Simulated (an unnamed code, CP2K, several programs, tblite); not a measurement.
Energy against volume for K2PtC2 (P-3m1) from a database structure, at fixed shape and fractional coordinates, computed by several methods (PBE and r2SCAN, where shown, with plane waves in the unnamed code); the cell shown is that of r2SCAN. With free coordinates or axes held, a curve is too stiff, and on another method's shape its minimum isn't the method's own volume. Space group P-3m1 (No. 164), trigonal; a = 5.122 Å, c = 5.215 Å in the conventional setting, 23.70 Å³ an atom. Around K lie 6 C at 3.00–3.46 Å; around Pt lie 2 C at 1.98 Å; around C lie 1 C at 1.26 Å and 1 Pt at 1.98 Å and 6 K at 3.00–3.46 Å. No spin polarisation and no zero-point or thermal motion. Energies count from each curve's lowest point; fits are third-order Birch-Murnaghan.

```cif
data_structure
_symmetry_space_group_name_H-M 'P-3m1'
_symmetry_Int_Tables_number 164
_cell_length_a 5.1219
_cell_length_b 5.1219
_cell_length_c 5.2154
_cell_angle_alpha 90.000
_cell_angle_beta 90.000
_cell_angle_gamma 120.000
_cell_volume 118.49
loop_
_atom_site_label
_atom_site_type_symbol
_atom_site_symmetry_multiplicity
_atom_site_Wyckoff_symbol
_atom_site_fract_x
_atom_site_fract_y
_atom_site_fract_z
_atom_site_occupancy
K1 K 2 d 0.33333 0.66667 0.77750 1
Pt1 Pt 1 b 0.00000 0.00000 0.50000 1
C1 C 2 c 0.00000 0.00000 0.87886 1
```

light PBE (260 eV and a coarse mesh), on the shape of the cell shown:
```
V (Å³/atom)  E (meV/atom)
     21.802         68.44
     22.750         35.26
     23.698          6.84
     24.646          0.00
     25.594         16.91
     26.542         29.75
```
The points scatter about the fit by more than 0.3 meV an atom, since at so low a cutoff the number of plane waves jumps with the volume, so no fit is quoted.

Task: PBE, on the shape of its own relaxed cell, gives

| V (Å³/atom) | E (meV/atom) |
| --- | --- |
| 23.050 | 18.39 |
| 23.786 | 4.41 |
| 24.521 | 0.00 |
| 25.257 | 3.76 |
| 25.992 | 14.56 |

What equilibrium volume and bulk modulus follow?

Result: V₀ = 24.53 Å³ an atom and B₀ = 59 GPa.

Task: r2SCAN, on the shape of its own relaxed cell, gives
```tsv
V (Å³/atom)	E (meV/atom)
22.276	19.17
22.987	4.55
23.698	0.00
24.409	4.06
25.120	15.49
```
What equilibrium volume and bulk modulus follow?

Result: V₀ = 23.70 Å³ an atom and B₀ = 65 GPa.

Task: GFN2-xTB (tblite), on the shape of the cell shown, as a cluster of 40 atoms at the zone centre, gives
```tsv
V (Å³/atom)	E (meV/atom)
20.854	10.91
22.276	0.00
23.698	28.23
25.120	82.99
26.542	156.21
```
This method gives a far smaller gap than DFT in a full basis, or none.
What equilibrium volume and bulk modulus follow?

Result: V₀ = 21.89 Å³ an atom and B₀ = 74 GPa.

PBE/DZVP (CP2K), on the shape of the cell shown:
```tsv
V (Å³/atom)	E (meV/atom)
20.854	111.00
22.276	31.49
23.698	0.00
25.120	3.96
26.542	34.12
```
V₀ = 24.21 Å³ an atom and B₀ = 60 GPa.

Spin-orbit coupling is left out, which matters wherever the heavy atoms make up the band edges.

Wall time of the runs, where recorded: PBE single point in the unnamed code (11 runs, 5 atoms), 0.56 to 2.4 s each on 2 threads; r2SCAN single point in the unnamed code (5 runs, 5 atoms), 5.6 to 6.2 s each on 2 threads. They ran on Arm Neoverse V1. Each time covers all that its run computed. The hosts were shared with other jobs. The unnamed code was a development build.
